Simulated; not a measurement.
Calculated gradients around a point defect for Cs2S with oxygen replacing S

Defect: oxygen replacing S, neutral cell, 24 atoms; a supercell of Cs2S (space group Pnma) built from a structure deposited in the COD, with the ions relaxed around the defect (PBE).

Space group Cm (No. 8); a = 17.1420, b = 10.7660, c = 13.4652 Å, β = 129.53°.

```
site  Wyckoff  site symmetry       x       y       z
 Cs1       2a              m  0.0293  0.0000  0.8342
 Cs2       2a              m  0.0361  0.5000  0.8544
 Cs3       4b              1  0.5471  0.2722  0.3374
 Cs5       2a              m  0.7016  0.0000  0.6715
 Cs6       2a              m  0.7031  0.5000  0.6841
 Cs7       4b              1  0.2354  0.2262  0.1772
 Cs9       2a              m  0.2271  0.5000  0.3796
Cs10       2a              m  0.7755  0.5000  0.4402
Cs11       4b              1  0.9224  0.2596  0.9325
Cs13       2a              m  0.8668  0.5000  0.0776
Cs14       2a              m  0.3352  0.5000  0.0647
Cs15       4b              1  0.4853  0.2498  0.5827
   O       2a              m  0.0123  0.5000  0.0381
 S18       2a              m  0.5634  0.5000  0.1262
 S19       4b              1  0.7958  0.2433  0.6019
 S21       2a              m  0.4494  0.0000  0.3864
 S22       2a              m  0.4326  0.5000  0.3861
 S23       4b              1  0.6978  0.2587  0.8968
```

One atom of each set is listed; the run and its k-mesh use a cell of 24 atoms with edges of 11.70, 13.47, 10.12 Å.

All values are calculated (DFT, PBE, plane waves and PAW, scalar-relativistic, 420 eV cutoff, Γ-centred 2×2×2 k-points, Fermi–Dirac smearing 0.01 eV), not measured.

V_zz is the principal component of the electric field gradient with the largest magnitude, η = (V_xx − V_yy)/V_zz and C_Q = eQV_zz/h.

Moments used: Q(17O) = -25.58 mb; Q(133Cs) = -3.430 mb; Q(33S) = -69.40 mb.

(1) What gradients do the nuclei at and around the defect feel?

## Answers

(1) The run is not spin-polarised.

| site | atoms alike | distance (Å) | to the next image (Å) | V_zz (10²¹ V/m²) | η | C_Q (MHz) |
| --- | --- | --- | --- | --- | --- | --- |
| O | 1 | 0.00 | 10.12 | 3.24 | 0.45 | -2.00 |
| Cs2 | 1 | 2.75 | 8.72 | -8.06 | 0.80 | 0.669 |
| Cs13 | 1 | 2.86 | 7.88 | 7.83 | 0.63 | -0.650 |
| Cs11 | 2 | 2.88 | 8.28 | 7.64 | 0.58 | -0.634 |
| Cs9 | 1 | 3.63 | 8.74 | -5.77 | 0.71 | 0.479 |
| Cs7 | 2 | 4.21 | 6.58 | 4.87 | 0.82 | -0.404 |
| Cs6 | 1 | 4.32 | 8.89 | 5.49 | 0.55 | -0.455 |
| Cs3 | 2 | 4.70 | 7.70 | 6.66 | 0.43 | -0.553 |
| S23 | 2 | 5.13 | 5.40 | 0.67 | 0.21 | -1.12 |
| S22 | 1 | 5.56 | 7.81 | 1.51 | 0.44 | -2.53 |
| Cs5 | 1 | 6.93 | 6.95 | 4.81 | 0.87 | -0.399 |

The nearest sites are listed, then the nearest (where missing) and the farthest of each element: 11 of 18 sites, with |V_zz| up to 5.28 on the others.

In the pure host the sites of Cs and S aren't cubic and carry a gradient already, which isn't given here, so their values aren't the defect's effect alone.

The impurity has 4 Cs at 2.75–2.88 Å. It stands 0.8 Å off the host's site.

The defect repeats with the cell of 24 atoms, so it feels its images. S23 and Cs5 lie about as near to a second image as to the first, so V_zz and η there (zeros too) aren't those beside a lone defect. The relaxation keeps the site symmetry m of the start, so the impurity can move only within its mirror plane; a start off the site could end lower. Without spin–orbit coupling (the program notes it for Cs) the gradients can shift by some per cent, and by up to a factor of two, as the program warns. Where η is near 1 the sign of V_zz means little.

Cost: the run behind this (24 atoms in its input) took 8.1 min on one thread of Arm Neoverse V1, with a peak memory of 1.6 GiB. Command: `dft run input.yaml --threads 1 --pin off --max-ram 3072MiB --backend cpu --events-out ev --progress --plain --runs-dir out`. The machine was shared, so the time is rough. The program was a development build.
